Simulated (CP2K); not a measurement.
Set up this calculation in CP2K 2026.2, as the native input.

| Quantity | Value |
| --- | --- |
| Task | band structure |
| Functional | TB-mBJ |
| Potentials or basis | POTENTIAL_UZH O GTH-PBE-q6, C GTH-PBE-q4; TZVP-MOLOPT-PBE-GTH basis |
| Density cutoff | 11565 eV |
| k mesh | 8 × 8 × 4 |
| Occupations | fermi-dirac, width 0.05 eV |
| Spin | no spin polarisation |
| SCF solver | diagonalisation with k points |
| Quickstep method | GPW |
| EPS_DEFAULT | 1.0E-9 |
| EPS_SCF | 1.0E-6 |
| MAX_SCF | 100 |
| SCF_GUESS | ATOMIC |
| k points reduced by the point group | yes |
| Mesh centred on Gamma | yes |
| CHOLESKY | OFF |
| EPS_EIGVAL | 1.0E-7 |
| MIXING METHOD | BROYDEN_MIXING |
| MIXING ALPHA | 0.4 |
| NBUFFER | 8 |
| NGRIDS | 4 |
| Basis sets | O TZVP-MOLOPT-PBE-GTH-q6, C TZVP-MOLOPT-PBE-GTH-q4 |
| Potentials | O GTH-PBE-q6 of POTENTIAL_UZH, C GTH-PBE-q4 of POTENTIAL_UZH |
| ADDED_MOS | [18] |
| Points a segment of the path (NPOINTS) | 6 |
| Bands added on the path | 2 |
| MPI ranks | 4 |
| REL_CUTOFF (Ry) | 60 Ry |
| MIXING BETA (1/bohr) | 1.5 1/bohr |
| CUTOFF of the grids | 850 Ry |

The system is CO2.

```xyz
6
Lattice="3.5563 0.0000 0.0000 0.3510 3.5390 0.0000 0.0000 0.0000 6.5872" Properties=species:S:1:pos:R:3 pbc="T T T"
O     1.3335    2.4543    4.0060
O     2.5739    1.0847    2.5811
O     0.9712    2.8542    0.7124
O     2.9361    0.6848    5.8747
C     1.9537    1.7695    3.2936
C     0.0000    0.0000    0.0000
```

The cell comes from a database or a generator and needn't be the stable form of this composition.

These files were run (other wordings do the same):

co2_bands.inp

```
&GLOBAL
  PROJECT co2_bands
  RUN_TYPE ENERGY
  PRINT_LEVEL LOW
&END GLOBAL
&FORCE_EVAL
  METHOD QS
  &DFT
    BASIS_SET_FILE_NAME BASIS_MOLOPT_UZH
    POTENTIAL_FILE_NAME POTENTIAL_UZH
    &MGRID
      CUTOFF 850
      REL_CUTOFF 60
      NGRIDS 4
    &END MGRID
    &QS
      METHOD GPW
      EPS_DEFAULT 1.0E-9
    &END QS
    &KPOINTS
      SCHEME MONKHORST-PACK 8 8 4
      GAMMA_CENTERED T
      SYMMETRY T
      SYMMETRY_BACKEND SPGLIB
    &END KPOINTS
    &SCF
      SCF_GUESS ATOMIC
      EPS_SCF 1.0E-6
      MAX_SCF 100
      ADDED_MOS 18
      CHOLESKY OFF
      EPS_EIGVAL 1.0E-7
      &DIAGONALIZATION ON
        ALGORITHM STANDARD
      &END DIAGONALIZATION
      &MIXING ON
        METHOD BROYDEN_MIXING
        ALPHA 0.4
        BETA 1.5
        NBUFFER 8
      &END MIXING
      &SMEAR ON
        METHOD FERMI_DIRAC
        ELECTRONIC_TEMPERATURE [K] 580.226
      &END SMEAR
    &END SCF
    &XC
      &XC_FUNCTIONAL
        &MGGA_X_TB09
        &END MGGA_X_TB09
        &LDA_C_PW
        &END LDA_C_PW
      &END XC_FUNCTIONAL
    &END XC
    &PRINT
      &KPOINTS ON
      &END KPOINTS
      &MULLIKEN ON
      &END MULLIKEN
      &MO ON
        ENERGIES T
        OCCUPATION_NUMBERS T
        &EACH
          QS_SCF 0
        &END EACH
        ADD_LAST NUMERIC
      &END MO
      &BAND_STRUCTURE
        FILE_NAME bands.bs
        ADDED_MOS 2
        &KPOINT_SET
          UNITS B_VECTOR
          NPOINTS 6
          SPECIAL_POINT GAMMA 0.00000000 0.00000000 0.00000000
          SPECIAL_POINT X 0.45507885 -0.45507885 0.00000000
          SPECIAL_POINT S 0.00000000 -0.50000000 0.00000000
          SPECIAL_POINT R 0.00000000 -0.50000000 -0.50000000
          SPECIAL_POINT A 0.45507885 -0.45507885 -0.50000000
          SPECIAL_POINT Z 0.00000000 0.00000000 -0.50000000
          SPECIAL_POINT GAMMA 0.00000000 0.00000000 0.00000000
          SPECIAL_POINT Y -0.50000000 -0.50000000 0.00000000
          SPECIAL_POINT X1 -0.45507885 -0.54492115 0.00000000
          SPECIAL_POINT A1 -0.45507885 -0.54492115 -0.50000000
          SPECIAL_POINT T -0.50000000 -0.50000000 -0.50000000
          SPECIAL_POINT Y -0.50000000 -0.50000000 0.00000000
        &END KPOINT_SET
        &KPOINT_SET
          UNITS B_VECTOR
          NPOINTS 6
          SPECIAL_POINT Z 0.00000000 0.00000000 -0.50000000
          SPECIAL_POINT T -0.50000000 -0.50000000 -0.50000000
        &END KPOINT_SET
      &END BAND_STRUCTURE
    &END PRINT
  &END DFT
  &SUBSYS
    &CELL
      ABC 3.5563467632 3.5563467632 6.5871749100
      ALPHA_BETA_GAMMA 90.0000000000 90.0000000000 84.3350680893
      PERIODIC XYZ
    &END CELL
    &COORD
      SCALED
      O   0.3065085700 0.6934914300 0.6081566100
      O   0.6934914300 0.3065085700 0.3918433900
      O   0.1934914300 0.8065085700 0.1081566100
      O   0.8065085700 0.1934914300 0.8918433900
      C   0.5000000000 0.5000000000 0.5000000000
      C   0.0000000000 0.0000000000 0.0000000000
    &END COORD
    &KIND O
      BASIS_SET TZVP-MOLOPT-PBE-GTH-q6
      POTENTIAL GTH-PBE-q6
    &END KIND
    &KIND C
      BASIS_SET TZVP-MOLOPT-PBE-GTH-q4
      POTENTIAL GTH-PBE-q4
    &END KIND
    &PRINT
      &ATOMIC_COORDINATES ON
      &END ATOMIC_COORDINATES
      &CELL ON
      &END CELL
    &END PRINT
  &END SUBSYS
  &PRINT
    &FORCES ON
    &END FORCES
  &END PRINT
&END FORCE_EVAL
```

Potentials or basis: POTENTIAL_UZH O GTH-PBE-q6, C GTH-PBE-q4; TZVP-MOLOPT-PBE-GTH basis.

Launch:

```sh
$ OMP_NUM_THREADS=1 mpirun -n 4 cp2k.psmp -i co2_bands.inp -o co2_bands.out
```

It gave:

- Band gap on the k mesh: 7.27 eV, indirect (least direct gap 7.86 eV)
- Band gap along the path: 7.27 eV, indirect (least direct gap 7.86 eV)
- Mulliken charges: O -0.50; C +0.99 e

Caveat: Mulliken charges move with the basis; this is a model potential without an energy functional, so only levels have meaning; the basis of atomic orbitals isn't converged, which shifts pressures, moduli and gaps.

Wall time 57 s on 4 MPI ranks on Arm Neoverse N1, on a shared host.
